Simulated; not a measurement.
BP: a jump of Li

Method: DFT PBE, scalar-relativistic, plane waves, PAW. Settings: 420 eV cutoff, 2×2×2 k-mesh, shifted by half a step, Gaussian smearing of 0.02 eV, no spin polarisation.

In a supercell of 32 host sites with charge +1, interstitial Li hops to an equivalent place, moving 3.22 Å between the relaxed ends. Climbing-image nudged elastic band at fixed cell with images 0 (start) to 6 (end), the path measured over all atoms, converged to 0.05 eV/Å; the order of the saddle wasn't checked, and the small cell leaves errors of about a tenth of an eV.

Start:

```
CELL_PARAMETERS angstrom
-4.54819 4.54819 -4.54819
-4.54819 -4.54819 4.54819
4.54819 4.54819 4.54819
ATOMIC_POSITIONS crystal
B 0.25069 0.25069 0.49874
B 0.00000 0.49805 0.49931
B 0.00001 0.25625 0.75000
B 0.74377 0.74376 0.49376
B 0.74931 0.49805 0.75000
B 0.74874 0.25069 0.00069
B 0.49805 0.00000 0.49931
B 0.49805 0.74931 0.75000
B 0.50195 0.50195 0.00126
B 0.50195 0.25126 0.25195
B 0.25623 0.00000 0.74999
B 0.25069 0.74874 0.00069
B 0.25126 0.50195 0.25195
B 0.00001 0.00000 0.00625
B 0.00000 0.74931 0.24805
B 0.74931 0.00000 0.24805
P 0.00000 0.00000 0.25283
P 0.75000 0.25000 0.25000
P 0.74435 0.00000 0.49435
P 0.49717 0.49717 0.24717
P 0.50000 0.25000 0.50000
P 0.50283 0.00000 0.75000
P 0.25000 0.75000 0.25000
P 0.25000 0.50000 0.50000
P 0.25564 0.25565 0.75000
P 0.25564 0.00000 0.00565
P 0.00000 0.74436 0.49436
P 0.00000 0.50283 0.75000
P 0.00000 0.25565 0.00565
P 0.74435 0.74435 0.75000
P 0.75000 0.50000 0.00000
P 0.50000 0.75000 0.00000
Li 0.99998 0.00002 0.75002
```

Atom 33 jumps to (3.411, 5.685, 5.685) Å.

Give the energy along the band and the structure at its top.

```tsv
image	path (Å)	E − E(0) (eV)	Li x (Å)	Li y (Å)	Li z (Å)	force on Li (eV/Å)
0	0.00	0.000	3.411	3.411	3.411	0.00
1	0.57	0.795	3.102	3.732	3.732	2.03
2	1.14	1.535	2.783	4.062	4.062	0.02
3	1.85	0.884	2.358	4.448	4.448	0.78
4	2.56	1.369	2.620	4.881	4.881	1.06
5	3.26	1.078	3.022	5.287	5.287	1.86
6	3.97	0.000	3.411	5.685	5.685	0.00
```

Barrier 1.54 eV. Image 2:
```
CELL_PARAMETERS angstrom
-4.54819 4.54819 -4.54819
-4.54819 -4.54819 4.54819
4.54819 4.54819 4.54819
ATOMIC_POSITIONS crystal
B 0.24905 0.24905 0.49127
B 0.99877 0.49886 0.50067
B 0.99410 0.25285 0.74665
B 0.74833 0.74833 0.50088
B 0.74816 0.49883 0.75128
B 0.73877 0.24906 0.00163
B 0.49886 0.99877 0.50067
B 0.49883 0.74817 0.75128
B 0.50004 0.50004 0.99995
B 0.50006 0.24747 0.25258
B 0.25285 0.99410 0.74665
B 0.24906 0.73877 0.00163
B 0.24747 0.50006 0.25258
B 0.99408 0.99408 0.00537
B 0.99875 0.74819 0.25139
B 0.74819 0.99875 0.25139
P 0.99674 0.99674 0.25209
P 0.74838 0.24889 0.25308
P 0.74710 0.99793 0.49963
P 0.49638 0.49638 0.24888
P 0.50054 0.24890 0.50090
P 0.49963 0.99676 0.74926
P 0.24888 0.74838 0.25308
P 0.24890 0.50054 0.50090
P 0.25683 0.25683 0.73889
P 0.25693 0.98637 0.00940
P 0.99793 0.74711 0.49963
P 0.99676 0.49964 0.74926
P 0.98637 0.25693 0.00940
P 0.74706 0.74706 0.75045
P 0.74837 0.50052 0.00142
P 0.50052 0.74838 0.00142
Li 0.14061 0.14061 0.89311
```

Cost: 1 run of about 6.2 core-minutes, on Intel Xeon 6975P-C (Granite Rapids) (shared hosts).